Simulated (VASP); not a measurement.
Input of a VASP 6.6.1 run:

The input INCAR:

```
SYSTEM = La7H16
PREC = Accurate
ENCUT = 520
EDIFF = 1E-6
ISMEAR = -1
SIGMA = 0.05
LREAL = Auto
LASPH = .True.
NELM = 60
ALGO = Fast
ISIF = 2
LWAVE = .False.
LCHARG = .False.
GGA = PE
NBANDS = 64
```

File KPOINTS:

```
regular mesh
0
Gamma
  2 2 2
  0 0 0
```

Contents of POSCAR:

```
La7H16
1.0
    0.0000000000      5.5962860000      5.5962860000
    5.5962860000      0.0000000000      5.5962860000
    5.5962860000      5.5962860000      0.0000000000
H La
16 7
Direct
    0.1226248980      0.0856244659      0.1375976853
    0.3721832658      0.4138455397      0.3779090275
    0.1104888135      0.1083202324      0.6094477659
    0.3941736537      0.3575608001      0.8919325245
    0.1220309327      0.6613386092      0.1273390960
    0.3635224326      0.8454827898      0.3767797965
    0.1907531173      0.5719227002      0.6854528164
    0.3592504922      0.8942883727      0.8591904524
    0.6067415961      0.1432479505      0.1086349947
    0.8989209987      0.3214862500      0.3906176346
    0.6365780805      0.0900511518      0.6205031337
    0.8760841565      0.4040814747      0.8789941222
    0.6428901239      0.6122124566      0.1395009119
    0.8154375062      0.9393589784      0.3162743112
    0.6144662728      0.6606560136      0.6254780403
    0.8799062450      0.8476671850      0.8612746025
   -0.0167325258      0.0272596862     -0.0403982212
    0.0167450341      0.4714669693      0.0376017237
    0.0090432297      0.8603517583      0.4920737611
    0.5013183744     -0.0184904774     -0.0014041455
    0.4610382672      0.0275954446      0.4843156694
    0.4992966764      0.5260858720      0.0010487312
    0.5449897486      0.4691628519      0.5139731064
```

Potentials or basis: VASP PAW PBE potentials, release 64 (H, La).

Command:

```console
$ cat potpaw_PBE.64/H/POTCAR potpaw_PBE.64/La/POTCAR > POTCAR
$ mpirun -np 1 vasp_std > vasp.out
```

**Question.** Estimate the largest force.

**Answer.** 0.997 eV/Å.

**Question.** Estimate the pressure.

**Answer.** 0.6 GPa.

**Question.** Estimate the band gap on the k mesh.

**Answer.** None (metal or under the smearing width).

Forces on the atoms (eV/Å):
```
H    0.007 -0.021  0.087
H   -0.155  0.109 -0.007
H   -0.241 -0.018 -0.223
H   -0.016 -0.024 -0.011
H   -0.158 -0.109  0.003
H    0.019  0.026  0.089
H    0.031 -0.127  0.053
H    0.000  0.006  0.008
H   -0.019  0.017 -0.002
H   -0.227 -0.002 -0.232
H   -0.034  0.048  0.025
H    0.012  0.076 -0.106
H    0.001 -0.013  0.006
H   -0.001  0.076  0.036
H    0.010 -0.062 -0.099
H   -0.014 -0.020  0.012
La   0.033  0.072 -0.078
La  -0.052 -0.031 -0.005
La   0.857 -0.002  0.509
La   0.005  0.004  0.039
La  -0.053  0.048  0.024
La  -0.025  0.000 -0.048
La   0.019 -0.052 -0.078
```

Caveat: the k mesh is coarse (spacing up to 0.49 Å⁻¹), so the values aren't converged. Spin-orbit coupling is left out, which matters for the levels of La.

The PBE single point behind this (23 atoms in its input) needed 23 min of wall time on one MPI rank of Intel Xeon 6975P-C (Granite Rapids). The host was shared with other jobs, which can slow a run.
